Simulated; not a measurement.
The system is NbPd2.

```
Pd Nb
1.0
    -1.41761    1.97229    4.22047
     1.41761   -1.97229    4.22047
     1.41761    1.97229   -4.22047
Pd Nb
2 1
Direct
  0.33342 0.33342 0.00000
  0.66658 0.66658 0.00000
  0.00000 0.00000 0.00000
```

The cell comes from a database or a generator and needn't be the stable form of this composition.

```yaml
Program: an electronic-structure code
Task: single point
Functional: PBE
Potentials_or_basis: built-in PAW
Cutoff: "420 eV (not typed: the program's choice for these potentials)"
k_mesh: 11 × 11 × 11
Occupations: fermi-dirac, width 0.05 eV
Spin: no spin polarisation
```

On this cell: pressure 2.0 GPa; largest force 0.065 eV/Å; band gap on the k mesh none (metal or under the smearing width).

The same run follows on a disturbed copy (atoms moved at random, drawn with an rms of 0.05 Å):

```
Pd Nb
1.0
    -1.41761    1.97229    4.22047
     1.41761   -1.97229    4.22047
     1.41761    1.97229   -4.22047
Pd Nb
2 1
Direct
  0.33325 0.32133 0.98574
  0.67335 0.65913 0.00521
  0.99844 0.99301 0.99051
```

Task: What changes?

Result: The energy (extrapolated to zero smearing) moves by +4.0 meV/atom; pressure 2.2 GPa; largest force 0.453 eV/Å; band gap on the k mesh none (metal or under the smearing width).

Forces on the atoms (eV/Å):
```
Pd   0.087  0.165 -0.118
Pd  -0.071 -0.386  0.226
Nb  -0.016  0.222 -0.108
```

Stress tensor (GPa, compression positive):
```
 2.40  0.06 -0.01
 0.06  2.00  0.15
-0.01  0.15  2.33
```

Timing: of two timed runs behind this (PBE single point; inputs of 3 atoms), the shorter needed 10 s of wall time and the longer 33 s, on 2 threads of Arm Neoverse V1. Launch command: `dft run input.yaml --threads 2 --pin off --max-ram 5120MiB --backend cpu --events-out ev --progress --plain --runs-dir out`. The hosts were shared, and the program was a development build.
